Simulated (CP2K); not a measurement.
# WC (Fm-3m) in CP2K: equation of state

Aim: energy against volume of WC in PBE, for its equilibrium volume and stiffness.

Program: CP2K 2026.2. These are calculated values, not measurements. Logs are shortened: lines on timing, memory, paths and dates and some standing lists are left out, and cuts for length are marked.

## 1. The crystal as given

The structure is cubic, space group Fm-3m (No. 225). Conventional cell: a = 4.385 Å, b = 4.385 Å, c = 4.385 Å, α = 90.00°, β = 90.00°, γ = 90.00°. Around W (site symmetry m-3m) lie 6 C at 2.19 Å. C (site symmetry m-3m) has 6 W at 2.19 Å as nearest neighbours.

Measurements of this composition are mostly on another form, of space group No. 187.

## 2. Single point, PBE, 10.54 Å³/atom

wc_eos.inp reads:

```
&GLOBAL
  PROJECT wc_eos
  RUN_TYPE ENERGY_FORCE
  PRINT_LEVEL LOW
&END GLOBAL
&FORCE_EVAL
  METHOD QS
  STRESS_TENSOR ANALYTICAL
  &DFT
    BASIS_SET_FILE_NAME BASIS_MOLOPT_UZH
    POTENTIAL_FILE_NAME POTENTIAL_UZH
    &MGRID
      CUTOFF 450
      REL_CUTOFF 60
      NGRIDS 5
    &END MGRID
    &QS
      METHOD GPW
      EPS_DEFAULT 1.0E-10
    &END QS
    &KPOINTS
      SCHEME MONKHORST-PACK 10 10 10
      GAMMA_CENTERED T
      SYMMETRY T
      SYMMETRY_BACKEND SPGLIB
    &END KPOINTS
    &SCF
      SCF_GUESS ATOMIC
      EPS_SCF 1.0E-6
      MAX_SCF 100
      ADDED_MOS 13
      CHOLESKY OFF
      EPS_EIGVAL 1.0E-7
      &DIAGONALIZATION ON
        ALGORITHM STANDARD
      &END DIAGONALIZATION
      &MIXING ON
        METHOD BROYDEN_MIXING
        ALPHA 0.4
        BETA 1.5
        NBUFFER 8
      &END MIXING
      &SMEAR ON
        METHOD FERMI_DIRAC
        ELECTRONIC_TEMPERATURE 580.23
      &END SMEAR
    &END SCF
    &XC
      &XC_FUNCTIONAL
        &GGA_X_PBE
        &END GGA_X_PBE
        &GGA_C_PBE
        &END GGA_C_PBE
      &END XC_FUNCTIONAL
    &END XC
    &PRINT
      &KPOINTS ON
      &END KPOINTS
      &MULLIKEN ON
      &END MULLIKEN
      &MO ON
        ENERGIES T
        OCCUPATION_NUMBERS T
        &EACH
          QS_SCF 0
        &END EACH
        ADD_LAST NUMERIC
      &END MO
    &END PRINT
  &END DFT
  &SUBSYS
    &CELL
      A 3.1009234508 0.0000000000 0.0000000000
      B 1.5504617254 2.6854784836 0.0000000000
      C 1.5504617254 0.8951594945 2.5318933953
      PERIODIC XYZ
    &END CELL
    &COORD
      SCALED
      W   0.0000000000 0.0000000000 0.0000000000
      C   0.5000000000 0.5000000000 0.5000000000
    &END COORD
    &KIND W
      BASIS_SET TZVP-MOLOPT-PBE-GTH-q14
      POTENTIAL GTH-PBE-q14
    &END KIND
    &KIND C
      BASIS_SET TZVP-MOLOPT-PBE-GTH-q4
      POTENTIAL GTH-PBE-q4
    &END KIND
    &PRINT
      &ATOMIC_COORDINATES ON
      &END ATOMIC_COORDINATES
      &CELL ON
      &END CELL
      &SYMMETRY ON
      &END SYMMETRY
    &END PRINT
  &END SUBSYS
  &PRINT
    &FORCES ON
    &END FORCES
    &STRESS_TENSOR ON
    &END STRESS_TENSOR
  &END PRINT
&END FORCE_EVAL
```

Potentials or basis: POTENTIAL_UZH W GTH-PBE-q14, C GTH-PBE-q4; TZVP-MOLOPT-PBE-GTH basis.

On the command line:

```sh
$ OMP_NUM_THREADS=1 cp2k.psmp -i wc_eos.inp -o wc_eos.out
```

wc_eos.out:

```text

 CP2K| version string:                                       CP2K version 2026.2
 CP2K| Input file name                                                wc_eos.inp

 GLOBAL| Force Environment number                                              1
 GLOBAL| Basis set file name                                    BASIS_MOLOPT_UZH
 GLOBAL| Potential file name                                       POTENTIAL_UZH
 GLOBAL| MM Potential file name                                     MM_POTENTIAL
 GLOBAL| Coordinate file name                                      __STD_INPUT__
 GLOBAL| Method name                                                        CP2K
 GLOBAL| Project name                                                     wc_eos
 GLOBAL| Run type                                                   ENERGY_FORCE
 GLOBAL| FFT library                                                       FFTW3
[... 6 lines left out ...]
 GLOBAL| Total number of message passing processes                             1
 GLOBAL| Number of threads for this process                                    1
 GLOBAL| CPU model name                                 Intel(R) Xeon(R) 6975P-C

 CELL| Volume [angstrom^3]:                                            21.084249
 CELL| Vector a [angstrom]:       3.101     0.000     0.000   |a| =     3.100923
 CELL| Vector b [angstrom]:       1.550     2.685     0.000   |b| =     3.100923
 CELL| Vector c [angstrom]:       1.550     0.895     2.532   |c| =     3.100923
 CELL| Angle (b,c), alpha [degree]:                                    60.000000
 CELL| Angle (a,c), beta  [degree]:                                    60.000000
 CELL| Angle (a,b), gamma [degree]:                                    60.000000
 CELL| Numerically orthorhombic:                                              NO
 CELL| Periodicity                                                           XYZ

 CELL_REF| Volume [angstrom^3]:                                        21.084249
 CELL_REF| Vector a [angstrom     3.101     0.000     0.000   |a| =     3.100923
 CELL_REF| Vector b [angstrom     1.550     2.685     0.000   |b| =     3.100923
 CELL_REF| Vector c [angstrom     1.550     0.895     2.532   |c| =     3.100923
 CELL_REF| Angle (b,c), alpha [degree]:                                60.000000
 CELL_REF| Angle (a,c), beta  [degree]:                                60.000000
 CELL_REF| Angle (a,b), gamma [degree]:                                60.000000
 CELL_REF| Numerically orthorhombic:                                          NO
 CELL_REF| Periodicity                                                       XYZ
[... 10 lines left out ...]

  Total number of            - Atomic kinds:                                   2
                             - Atoms:                                          2
                             - Shell sets:                                     2
                             - Shells:                                        18
                             - Primitive Cartesian functions:                 11
                             - Cartesian basis functions:                     59
[... 110 lines left out ...]
  ------------------------------------------------------------------------------
     1 NoMix/Diag. 0.40E+00    7.3     2.15543642       -74.5458351665 -7.45E+01
     2 Broy./Diag. 0.40E+00    9.7     0.20609136       -74.3272194277  2.19E-01
     3 Broy./Diag. 0.40E+00    6.4     0.14719630       -74.1352113916  1.92E-01
     4 Broy./Diag. 0.40E+00    6.8     0.01166535       -73.8852243654  2.50E-01
     5 Broy./Diag. 0.40E+00    7.6     0.01501269       -73.8461375094  3.91E-02
     6 Broy./Diag. 0.40E+00    7.3     0.00214304       -73.8217973196  2.43E-02
     7 Broy./Diag. 0.40E+00    7.8     0.00060061       -73.8275067333 -5.71E-03
     8 Broy./Diag. 0.40E+00    5.8     0.00023956       -73.8285791909 -1.07E-03
     9 Broy./Diag. 0.40E+00    7.6     0.00014927       -73.8291326592 -5.53E-04
    10 Broy./Diag. 0.40E+00    6.6     0.00000733       -73.8291682310 -3.56E-05
    11 Broy./Diag. 0.40E+00    6.9     0.00000363       -73.8291482255  2.00E-05
    12 Broy./Diag. 0.40E+00    8.3     0.00000022       -73.8291382436  9.98E-06

  *** SCF run converged in    12 steps ***

  Electronic density on regular grids:        -17.9999999997        0.0000000003
  Core density on regular grids:               17.9999999982       -0.0000000018
  Total charge density on r-space grids:       -0.0000000015
  Total charge density g-space grids:          -0.0000000015

  Overlap energy of the core charge distribution:               0.00000000658695
  Self energy of the core charge distribution:               -115.65954121171283
  Core Hamiltonian energy:                                     26.30114813870417
  Hartree energy:                                              25.00561246058097
  Exchange-correlation energy:                                 -9.47611565734489
  Electronic entropic energy:                                  -0.00024198039312
  Fermi energy:                                                 0.60282467618149

  Total energy:                                               -73.82913824356120
  Total energy (extrapolated to T->0):                        -73.82901725336464

 MO| EIGENVALUES AND OCCUPATION NUMBERS FOR K POINT 1
 MO|
 MO|  Index      Eigenvalue [a.u.]        Eigenvalue [eV]             Occupation
 MO|      1              -2.163614             -58.874941               2.000000
 MO|      2              -0.873832             -23.778181               2.000000
 MO|      3              -0.856422             -23.304430               2.000000
 MO|      4              -0.856422             -23.304430               2.000000
 MO|      5               0.152181               4.141069               2.000000
 MO|      6               0.280243               7.625790               2.000000
[... 384 lines left out ...]
 MO|     21               1.735879              47.235668               0.000000
 MO|     22               1.775083              48.302452               0.000000
 MO| Sum:                                                              18.000000
 MO| E(Fermi):            0.602825 a.u.         16.403694 eV
 MO| Band gap:            0.140993 a.u.          3.836615 eV

 [... the levels of further k-points ...]

 !-----------------------------------------------------------------------------!
                     Mulliken Population Analysis

 #  Atom  Element  Kind  Atomic population                           Net charge
       1     W        1         13.993068                              0.006932
       2     C        2          4.006932                             -0.006932
 # Total charge                             18.000000                 -0.000000

 !-----------------------------------------------------------------------------!

 ENERGY| Total FORCE_EVAL ( QS ) energy [hartree]            -73.829138662107312

 FORCES| Atomic forces [hartree/bohr]
 FORCES|   Atom     x               y               z               |f|
 FORCES|      1  3.02869558E-14  4.39238513E-15 -4.17535781E-14   5.17682723E-14
 FORCES|      2  2.50922077E-15 -2.13741655E-15 -5.27765139E-16   3.33815434E-15
 FORCES| Sum     3.27961766E-14  2.25496859E-15 -4.22813432E-14
 FORCES| Total atomic force                                       5.35573157E-14

 STRESS| Analytical stress tensor [bar]
 STRESS|                        x                   y                   z
 STRESS|      x       -4.89093873941E+04   1.60264109753E-01   1.19005551951E-01
 STRESS|      y        1.60264109753E-01  -4.89090015810E+04   1.41140527977E+00
 STRESS|      z        1.19005551951E-01   1.41140527977E+00  -4.89092519761E+04
 STRESS| 1/3 Trace                                            -4.89092136504E+04
 STRESS| Determinant                                          -1.16996276672E+14

 STRESS| Eigenvectors and eigenvalues of the analytical stress tensor [bar]
 STRESS|                        1                   2                   3
 STRESS| Eigenvalues  -4.89105440903E+04  -4.89094102154E+04  -4.89076866453E+04
 STRESS|      x           0.017859663974      0.993091432889      0.115976024784
 STRESS|      y          -0.675960266854     -0.073476461757      0.733265932117
 STRESS|      z           0.736721623164     -0.091491067813      0.669978085069
```

Run time: 1.8 min. Hardware: 1 thread of Intel Xeon 6975P-C (Granite Rapids), shared host; peak memory 0.37 GiB.

Results:

- Free energy: -2008.9930 eV
- Pressure: -4.9 GPa
- Band gap on the k mesh: none (metal or under the smearing width)
- Mulliken charges: W +0.01; C -0.01 e

Caveat: Mulliken charges move with the basis; the basis of atomic orbitals isn't converged, which shifts pressures, moduli and gaps.

## 3. Single point, PBE, 10.33 Å³/atom (volume scaled by 0.98)

wc_eos.inp, as its differences from that of step 2:

```diff
@@ -11,2 +11,3 @@
     POTENTIAL_FILE_NAME POTENTIAL_UZH
+    WFN_RESTART_FILE_NAME previous-RESTART.kp
     &MGRID
@@ -27,3 +28,3 @@
     &SCF
-      SCF_GUESS ATOMIC
+      SCF_GUESS RESTART
       EPS_SCF 1.0E-6
@@ -72,5 +73,5 @@
     &CELL
-      A 3.1009234508 0.0000000000 0.0000000000
-      B 1.5504617254 2.6854784836 0.0000000000
-      C 1.5504617254 0.8951594945 2.5318933953
+      A 3.0801112569 0.0000000000 0.0000000000
+      B 1.5400556285 2.6674545950 0.0000000000
+      C 1.5400556285 0.8891515316 2.5149003102
       PERIODIC XYZ
```

Potentials or basis: POTENTIAL_UZH W GTH-PBE-q14, C GTH-PBE-q4; TZVP-MOLOPT-PBE-GTH basis.

On the command line:

```sh
$ OMP_NUM_THREADS=1 cp2k.psmp -i wc_eos.inp -o wc_eos.out
```

It took 89 s on 1 thread of Intel Xeon 6975P-C (Granite Rapids), shared host; peak memory 0.36 GiB.

Results (log left out):

```yaml
Free_energy: -2008.9965 eV
Pressure: 2.4 GPa
Band_gap_on_the_k_mesh: none (metal or under the smearing width)
Mulliken_charges: W -0.01; C +0.01 e
```

Caveat: Mulliken charges move with the basis; the basis of atomic orbitals isn't converged, which shifts pressures, moduli and gaps.

## 4. Single point, PBE, 10.75 Å³/atom (volume scaled by 1.02)

wc_eos.inp, as its differences from that of step 3:

```diff
@@ -73,5 +73,5 @@
     &CELL
-      A 3.0801112569 0.0000000000 0.0000000000
-      B 1.5400556285 2.6674545950 0.0000000000
-      C 1.5400556285 0.8891515316 2.5149003102
+      A 3.1214599662 0.0000000000 0.0000000000
+      B 1.5607299831 2.7032636276 0.0000000000
+      C 1.5607299831 0.9010878758 2.5486613899
       PERIODIC XYZ
```

On the command line:

```sh
$ OMP_NUM_THREADS=1 cp2k.psmp -i wc_eos.inp -o wc_eos.out
```

Run time: 2.2 min. Hardware: 1 thread of Intel Xeon 6975P-C (Granite Rapids), shared host; peak memory 0.37 GiB.

The run converged. Its results:

| Property | Result |
| --- | --- |
| Free energy | -2008.9714 eV |
| Pressure | -11.4 GPa |
| Band gap on the k mesh | none (metal or under the smearing width) |
| Mulliken charges | W +0.03; C -0.03 e |

Caveat: Mulliken charges move with the basis; the basis of atomic orbitals isn't converged, which shifts pressures, moduli and gaps.

## 5. Single point, PBE, 10.12 Å³/atom (volume scaled by 0.96)

wc_eos.inp, as its differences from that of step 4:

```diff
@@ -73,5 +73,5 @@
     &CELL
-      A 3.1214599662 0.0000000000 0.0000000000
-      B 1.5607299831 2.7032636276 0.0000000000
-      C 1.5607299831 0.9010878758 2.5486613899
+      A 3.0590139424 0.0000000000 0.0000000000
+      B 1.5295069712 2.6491837846 0.0000000000
+      C 1.5295069712 0.8830612615 2.4976744250
       PERIODIC XYZ
```

On the command line:

```sh
$ OMP_NUM_THREADS=1 cp2k.psmp -i wc_eos.inp -o wc_eos.out
```

Run time: 2.6 min. Hardware: 1 thread of Intel Xeon 6975P-C (Granite Rapids), shared host; peak memory 0.37 GiB.

The run converged. Its results:

```yaml
Free_energy: -2008.9796 eV
Pressure: 10.6 GPa
Band_gap_on_the_k_mesh: none (metal or under the smearing width)
Mulliken_charges: W -0.03; C +0.03 e
```

Caveat: Mulliken charges move with the basis; the basis of atomic orbitals isn't converged, which shifts pressures, moduli and gaps.

## 6. Single point, PBE, 10.96 Å³/atom (volume scaled by 1.04)

wc_eos.inp, as its differences from that of step 5:

```diff
@@ -73,5 +73,5 @@
     &CELL
-      A 3.0590139424 0.0000000000 0.0000000000
-      B 1.5295069712 2.6491837846 0.0000000000
-      C 1.5295069712 0.8830612615 2.4976744250
+      A 3.1417297547 0.0000000000 0.0000000000
+      B 1.5708648774 2.7208177794 0.0000000000
+      C 1.5708648774 0.9069392598 2.5652116029
       PERIODIC XYZ
```

Potentials or basis: POTENTIAL_UZH W GTH-PBE-q14, C GTH-PBE-q4; TZVP-MOLOPT-PBE-GTH basis.

On the command line:

```sh
$ OMP_NUM_THREADS=1 cp2k.psmp -i wc_eos.inp -o wc_eos.out
```

Wall time 2.1 min (1 thread of Intel Xeon 6975P-C (Granite Rapids), shared host); peak memory 0.36 GiB.

The run converged. Its results:

```yaml
Free_energy: -2008.9333 eV
Pressure: -17.3 GPa
Band_gap_on_the_k_mesh: none (metal or under the smearing width)
Mulliken_charges: W +0.04; C -0.04 e
```

Caveat: Mulliken charges move with the basis; the basis of atomic orbitals isn't converged, which shifts pressures, moduli and gaps.

(Part 1 of 2 ends here.)
